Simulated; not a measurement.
# CsTh₃F₁₃: gradients before and after relaxing the atoms

Start: a measured structure from the Crystallography Open Database (COD), atoms as given.

Space group Pmc2_1 (No. 26); a = 8.1830, b = 7.5780, c = 8.6244 Å.

```
site  Wyckoff  site symmetry       x       y       z
  Cs       2a            m..  0.0000  0.6073  0.7932
 Th3       2b            m..  0.5000  0.3898  0.5856
 Th5       4c              1  0.2485  0.1058  0.9231
  F9       2a            m..  0.0000  0.9430  0.9389
 F11       2b            m..  0.5000  0.1330  0.7650
 F13       4c              1  0.2473  0.3233  0.7292
 F17       4c              1  0.1989  0.0470  0.1853
 F21       2b            m..  0.5000  0.1120  0.0557
 F23       2a            m..  0.0000  0.2680  0.9512
 F25       4c              1  0.3322  0.8134  0.9527
 F29       4c              1  0.6936  0.6134  0.5417
 F33       2b            m..  0.5000  0.4670  0.3230
```

One atom of each set is listed.

Method: Kohn–Sham DFT, PBE, plane waves and PAW, scalar-relativistic, 420 eV cutoff, Γ-centred 3×3×3 k-points, Fermi–Dirac smearing 0.02 eV.

The largest force at the start is 0.39 eV/Å. Relaxing the ions at fixed cell moves them by 0.077 Å at most (atom 22, F) and 0.030 Å rms.

```tsv
site	moved (Å)	first shell before	first shell after	V_zz before (10²¹ V/m²)	η before
Cs	0.012	11 F at 2.84–3.42 Å; also 2 F at 3.70 Å	13 F at 2.85–3.68 Å; also 2 F at 4.13 Å	-9.72	0.46
Th3	0.001	9 F at 2.32–2.49 Å	9 F at 2.30–2.47 Å	-16.57	0.06
Th5	0.012	9 F at 2.33–2.48 Å	9 F at 2.33–2.48 Å	-12.32	0.80
F11	0.035	3 Th at 2.48–2.49 Å	3 Th at 2.47–2.48 Å	-3.40	0.27
F13	0.024	2 Th at 2.35–2.46 Å, angle 120°; also 1 Cs at 3.01 Å	2 Th at 2.35–2.47 Å, angle 120°; also 1 Cs at 3.01 Å	4.34	0.77
F17	0.013	2 Th at 2.34–2.39 Å, angle 153°	2 Th at 2.34–2.38 Å, angle 153°	5.76	0.25
F21	0.077	2 Th at 2.35 Å, angle 122°	2 Th at 2.33 Å, angle 124°	4.89	0.50
F25	0.039	2 Th at 2.33–2.36 Å, angle 148°	2 Th at 2.34–2.36 Å, angle 146°	5.34	0.41
F29	0.014	2 Th at 2.35–2.41 Å, angle 147°	2 Th at 2.35–2.42 Å, angle 147°	5.47	0.26
F33	0.036	2 Th at 2.32–2.34 Å, angle 167°	2 Th at 2.30–2.36 Å, angle 165°	6.10	0.13
```

Problem. What are V_zz and η after the relaxation?

Solution. 

```
site  V_zz after  η after  change of V_zz
  Cs       -9.13     0.42           +0.59
 Th3      -16.99     0.21           -0.42
 Th5       11.45     0.99               –
 F11       -3.26     0.28           +0.14
 F13        4.42     0.75           +0.08
 F17        5.72     0.23           -0.04
 F21        4.99     0.29           +0.10
 F25        5.27     0.44           -0.07
 F29        5.33     0.29           -0.14
 F33        6.01     0.14           -0.09
```

The largest change of V_zz along a kept axis is on Cs, from -9.72 to -9.13. The whole tensor moves most on Th5, by 2.57 along its most changed direction. In per cent, |V_zz| changes by -6 on Cs, +3 on Th, -4 to +2 on F (all sites that start above 0.5, bar those whose gradient vanishes or changes sign or whose main axis turns by over 40°). Where |V_zz| stays above 0.1 and the axes keep their order, η moves most on F21, from 0.50 to 0.29. On Th5 the largest principal value lies along another axis in the second run, so the two V_zz can't be compared directly. The table leaves out 2 of the 12 sites, with |V_zz| up to 4.22; their tensors move by 0.08 at most along any direction. The statements above cover all sites.

Spin–orbit coupling is left out, which shifts gradients on Th by tens of per cent.

Cost: of two timed runs behind this (inputs of 34 atoms), the shorter took 3.1 min of wall time and the longer 11 min, on one thread of Arm Neoverse V1. Launch command: `dft run input.yaml --threads 1 --pin off --max-ram 3072MiB --backend cpu --events-out ev --progress --plain --runs-dir out`. The hosts were shared, and the program was a development build.
